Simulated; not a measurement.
# Response of CuCl to small distortions

```yaml
crystal:
  lattice:
    - [3.91000, 0.00000, 0.00000]
    - [-1.95500, 3.38616, 0.00000]
    - [0.00000, 0.00000, 6.42000]
  atoms:
    - { symbol: Cu, position: [0.33333, 0.66667, 0.00000] }
    - { symbol: Cu, position: [0.66667, 0.33333, 0.50000] }
    - { symbol: Cl, position: [0.33333, 0.66667, 0.38500] }
    - { symbol: Cl, position: [0.66667, 0.33333, 0.88500] }
```

Atoms are numbered in the order listed.

The geometry is COD entry 9008865, unchecked; take it as a test cell.

Theory: DFT, PBEsol, all-electron PAW with datasets made for the crystal, scalar-relativistic.

Numerical set-up: a Γ-centred 12×12×7 k mesh, Fermi–Dirac smearing of 0.03 eV, cutoff 280 eV (chosen by the program for this cell), no spin polarisation.

The unchanged cell is at -5.89 GPa.

Semilocal functionals give too small gaps.

x, y and z are the Cartesian axes of the cell as listed; fractional coordinates follow a strain, and an engineering shear is twice the off-diagonal strain component.

Vzz stands for the principal value of largest size of the field-gradient tensor, whatever its axis.

Task: With this change (equal xy, yz and zx engineering shear strains of -3 %), what becomes of the energy and stress and forces and field gradients and gap?

Result: Energy change +2 meV/atom; stress change (xx, yy, zz, yz, xz, xy) 0.10, 0.07, 0.05, 0.40, 0.40, 0.68 GPa, compression positive; change of the force on Cl4 (-0.086, -0.023, -0.011) eV/Å; Vzz in 10²¹ V/m²: Cu1 0.91 → -1.00 (η = 0.92), Cu2 0.91 → 0.98 (η = 0.45), Cl3 -1.03 → -1.50 (η = 0.41), Cl4 -1.03 → -1.15 (η = 0.31); gap on the k mesh 0.34 → 0.33 eV.

Task: With this change (equal xy, yz and zx engineering shear strains of -1 %), what becomes of the energy and stress and forces and field gradients and gap?

Result: Energy change under 1 meV/atom; stress change (xx, yy, zz, yz, xz, xy) 0.01, 0.01, 0.01, 0.13, 0.13, 0.22 GPa, compression positive; change of the force on Cl4 (-0.025, -0.005, -0.001) eV/Å; Vzz in 10²¹ V/m²: Cu1 0.91 → 0.91 (η = 0.39), Cu2 0.91 → 0.91 (η = 0.18), Cl3 -1.03 → -1.09 (η = 0.28), Cl4 -1.03 → -1.04 (η = 0.13); gap on the k mesh 0.34 → 0.33 eV.

Time and hardware: 3 timed runs behind this (inputs of 4 atoms) took 77 s to 8.2 min of wall time each, on one thread of Arm Neoverse V2. Launch command: `dft run input.yaml --threads 1 --pin off --max-ram 6144MiB --backend cpu --events-out ev --progress --plain --runs-dir out`. The hosts were shared, so the times are rough. The program was a development build.
